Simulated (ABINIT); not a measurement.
Runs of ABINIT 10.8.3 (patched build) on SiRu. Symmetry: P2_13, No. 198, cubic system. Conventional cell: a = 4.709 Å, b = 4.709 Å, c = 4.709 Å, α = 90.00°, β = 90.00°, γ = 90.00°. Ru (site symmetry 3) has 7 Si at 2.38 to 2.70 Å as nearest neighbours. Si (site symmetry 3) has 7 Ru at 2.38 to 2.70 Å as nearest neighbours. The cell comes from a database or a generator and needn't be the stable form of this composition.

| task | level | potentials or basis | k mesh | cutoff (eV) | fine-grid cutoff | gap on the mesh (eV) | pressure (GPa) | V0 of scaled cells (Å³/atom) | B0 (GPa) | largest force (eV/Å) |
| --- | --- | --- | --- | --- | --- | --- | --- | --- | --- | --- |
| band structure | PBEsol | JTH PAW PBE v2.0 | 6 × 6 × 6 | 408 | 816.342 eV | (a) | -2.1 | - | - | 0.07 |
| band structure | LDA | JTH PAW LDA v2.0 | 6 × 6 × 6 | 408 | 816.342 eV | 0.24 | -6.7 | - | - | 0.08 |
| equation of state | LDA | JTH PAW LDA v2.0 | 6 × 6 × 6 | 408 | 816.342 eV | - | - | 12.72 | 273 | - |
| equation of state | PBEsol | JTH PAW PBE v2.0 | 5 × 5 × 5 | 408 | 816.342 eV | - | - | (b) | 262 | - |
| band structure | r2SCAN | JTH PAW PBE v2.0 | 5 × 5 × 5 | 490 | 979.61 eV | (d) | (c) | - | - | - |

Alike in all rows: no spin polarisation; cell as given; smearing fermi-dirac 0.05 eV.

Question: Estimate the missing entries.

Answer: (a) 0.25; (b) 12.95; (c) 0.1; (d) 0.32.

Caveats: the PAW data sets were made with another functional, which shifts forces and pressure a little (some runs); pressures at fixed basis lie under the slope of the energies (some runs); the cell was scaled at fixed shape and fractional positions, which overstates the stiffness of a crystal with free parameters, most of all of layers and chains (some runs).

A k mesh can miss the band edges, and the runs leave out spin-orbit coupling on Ru.

Runs at the PBE level aren't shown here.

Wall-clock times with 8 atoms in the input: LDA band structure, 7.3 min; PBEsol band structure, 10 min; PBEsol equation of state, 11 min; LDA equation of state, 14 min; r2SCAN band structure, 37 min. They ran on one thread of Arm Neoverse V1 or Arm Neoverse V2. Launch command: `abinit run.abi > log 2>&1`. Each time covers all that its run computed. The hosts were shared with other jobs.
